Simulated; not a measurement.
# A point defect in Bi₂Te₃

Theory: DFT PBE, scalar-relativistic, plane waves, PAW. Run with 420 eV cutoff, 2×2×2 k-mesh, Gaussian smearing of 0.01 eV, collinear spin.

Host crystal, relaxed:

```cif
data_structure
_symmetry_space_group_name_H-M 'P 1'
_symmetry_Int_Tables_number 1
_cell_length_a 11.0218
_cell_length_b 11.0218
_cell_length_c 11.0218
_cell_angle_alpha 23.275
_cell_angle_beta 23.275
_cell_angle_gamma 23.275
_cell_volume 183.54
loop_
_atom_site_label
_atom_site_type_symbol
_atom_site_fract_x
_atom_site_fract_y
_atom_site_fract_z
_atom_site_occupancy
Bi1 Bi 0.60277 0.60277 0.60277 1
Bi2 Bi 0.39723 0.39723 0.39723 1
Te1 Te 0.78402 0.78402 0.78402 1
Te2 Te 0.00000 0.00000 0.00000 1
Te3 Te 0.21598 0.21598 0.21598 1
```

Supercell of 35 atoms, rows in host cell vectors: 1 2 -3; 3 -1 -2; 1 0 -2. Atoms relax at the host's cell, keeping the symmetry that the supercell leaves at the site. The cell is small, so energies carry finite-size errors of tenths of an eV. The host's Kohn–Sham gap is 0.54 eV. Atoms are taken from and returned to the elements' standard states.

Spin-orbit coupling is left out, which matters for the bands and energies of heavy elements.

The defect is a foreign atom on a Bi site at (0.603, 0.603, 0.603) of the host cell.

| charge | E_f at the valence band top (eV) | moment (μB) | largest move (Å) | atoms near the site |
| --- | --- | --- | --- | --- |
| 0 | 0.42 | 2.00 | 0.46 | 3 Te at 2.80 Å, 3 Te at 2.87 Å |

Q: Which element is it? Judge by the nearest distance in charge 0 and covalent radii.
A. Hf
B. Na
C. F
D. Y
E. V

A: E. The nearest neighbour is Te at 2.80 Å, and the summed covalent radii with Te are 1.95 Å for F, 3.13 Å for Hf, 3.04 Å for Na, 2.91 Å for V, 3.28 Å for Y, so V fits best. Bonds can miss such sums by a tenth of an ångström or more.

Timing: 5 of the runs behind this needed 4.7 s to 3.5 min of wall time each (median 20 s), on 1 to 4 threads of AMD EPYC 9R45 (Zen 5) or Intel Xeon 6975P-C (Granite Rapids), where recorded. Of these: PBE single point, 20 s on 4 threads; PBE relaxation, 3.5 min on 4 threads. Launch command of the longest: `dft run input.yaml --threads 4 --pin off --max-ram 10240MiB --backend cpu --events-out ev --progress --plain --runs-dir out`. Each time covers all that its run computed. Some machines were shared, so the times are rough. The program was a development build.
